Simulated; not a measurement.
Which YAML input does this script hand to the engine? (unnamed code through its Python package)

Script `hfpd_fatbands.py`:
```python
from pathlib import Path
import warnings

import dft
import pandas as pd

warnings.simplefilter("ignore", dft.DeckWarning)

system = (
    dft.Lattice.of((3.305584, 0.0, 0.0), (0.0, 3.305584, 0.0), (0.0, 0.0, 3.305584))
    .atom("Hf", (0.0, 0.0, 0.0))
    .atom("Pd", (0.5, 0.5, 0.5))
)

points = {"G": (0.0, 0.0, 0.0), "X": (0.0, 0.5, 0.0), "M": (0.5, 0.5, 0.0), "R": (0.5, 0.5, 0.5)}
calculation = (
    system.calculation()
    .functional("pbesol")
    .basis(450)
    .kpoints(8)
    .occupations(dft.OccupationsMethod.FERMI_DIRAC, width=0.1)
    .band_structure(list(points.values()), intervals=1)
    .fat_bands()
)
res = calculation.run()
summary = res.report
file = Path(res.write_results("results")) / "fatbands.tsv"
names = file.read_text().splitlines()[0].lstrip("# ").split("\t")
table = pd.read_csv(file, sep="\t", comment="#", names=names)
near = table[table.e_minus_ef.abs() < 4]
for ik, label in enumerate(points):
    print(label)
    for _, row in near[near.ik == ik].iterrows():
        main = row[names[4:]].astype(float).nlargest(2)
        print(f"   band {int(row.band):3d} {row.e_minus_ef:7.3f} eV  " + ", ".join(f"{k} {v:.2f}" for k, v in main.items()))
```

`python hfpd_fatbands.py` gives:
```text
G
   band  18  -3.207 eV  pd1_l2_4D 0.92, hf0_l2_5D 0.08
   band  19  -3.207 eV  pd1_l2_4D 0.92, hf0_l2_5D 0.08
   band  20  -3.207 eV  pd1_l2_4D 0.92, hf0_l2_5D 0.08
   band  21   0.805 eV  hf0_l2_5D 0.74, pd1_l2_4D 0.26
   band  22   0.805 eV  hf0_l2_5D 0.74, pd1_l2_4D 0.26
X
   band  18  -3.361 eV  pd1_l2_4D 0.99, hf0_l1_5P 0.01
   band  19  -3.361 eV  pd1_l2_4D 0.99, hf0_l1_5P 0.01
   band  20  -2.836 eV  pd1_l2_4D 1.00, hf0_l3_4F 0.00
   band  21  -0.937 eV  pd1_l2_4D 0.26, pd1_l0_4S 0.00
   band  22  -0.894 eV  hf0_l2_5D 1.00, hf0_l0_5S 0.00
   band  23   1.121 eV  hf0_l2_5D 0.98, pd1_l1_4P 0.01
   band  24   1.121 eV  hf0_l2_5D 0.98, pd1_l1_4P 0.01
   band  25   3.728 eV  hf0_l2_5D 1.00, hf0_l0_5S 0.00
M
   band  19  -2.183 eV  pd1_l2_4D 1.00, hf0_l0_5S 0.00
   band  20  -1.082 eV  pd1_l2_4D 0.50, hf0_l2_5D 0.46
   band  21   0.505 eV  hf0_l1_5P 0.00, hf0_l3_4F 0.00
   band  22   0.505 eV  hf0_l1_5P 0.00, hf0_l3_4F 0.00
   band  23   1.385 eV  hf0_l2_5D 0.70, pd1_l2_4D 0.25
   band  24   3.967 eV  hf0_l2_5D 0.83, pd1_l2_4D 0.17
   band  25   3.967 eV  hf0_l2_5D 0.83, pd1_l2_4D 0.17
R
   band  18  -2.142 eV  pd1_l2_4D 1.00, hf0_l0_5S 0.00
   band  19  -2.142 eV  pd1_l2_4D 1.00, hf0_l0_5S 0.00
   band  20  -2.105 eV  hf0_l2_5D 0.97, pd1_l1_4P 0.02
   band  21  -2.105 eV  hf0_l2_5D 0.97, pd1_l1_4P 0.02
   band  22  -2.105 eV  hf0_l2_5D 0.97, pd1_l1_4P 0.02
```

`input.yaml`:
```yaml
crystal:
  lattice:
    - [3.305584, 0.0, 0.0]
    - [0.0, 3.305584, 0.0]
    - [0.0, 0.0, 3.305584]
  atoms:
    - { symbol: Hf, position: [0.0, 0.0, 0.0] }
    - { symbol: Pd, position: [0.5, 0.5, 0.5] }
basis:
  ecutwfc: 450.0
kpoints:
  mp_grid:
    grid: [8, 8, 8]
  band_path:
    path:
      - [0.0, 0.0, 0.0]
      - [0.0, 0.5, 0.0]
      - [0.5, 0.5, 0.0]
      - [0.5, 0.5, 0.5]
    npoints: 1
hamiltonian:
  xc: pbesol
scf:
  occupations:
    method: fermi_dirac
    width: 0.1
output:
  fatbands: true
```

Reading the output:
- The computed bands are complete only to about 5.0 eV above the Fermi level.
- The mesh is modest for a metal, so energies can be off by several to tens of meV an atom and pressures by half a GPa or more; differences at equal mesh fare better.
- The structure comes from a database of computed cells and needn't be a stable or known phase.
- Levels are Kohn-Sham eigenvalues on this mesh, without spin-orbit coupling.
- Energies are less the Fermi level and bands count from 0. 
- Finished in 5.1 s on 1 thread of Arm Neoverse N1, on a shared host, peak memory 0.42 GiB.
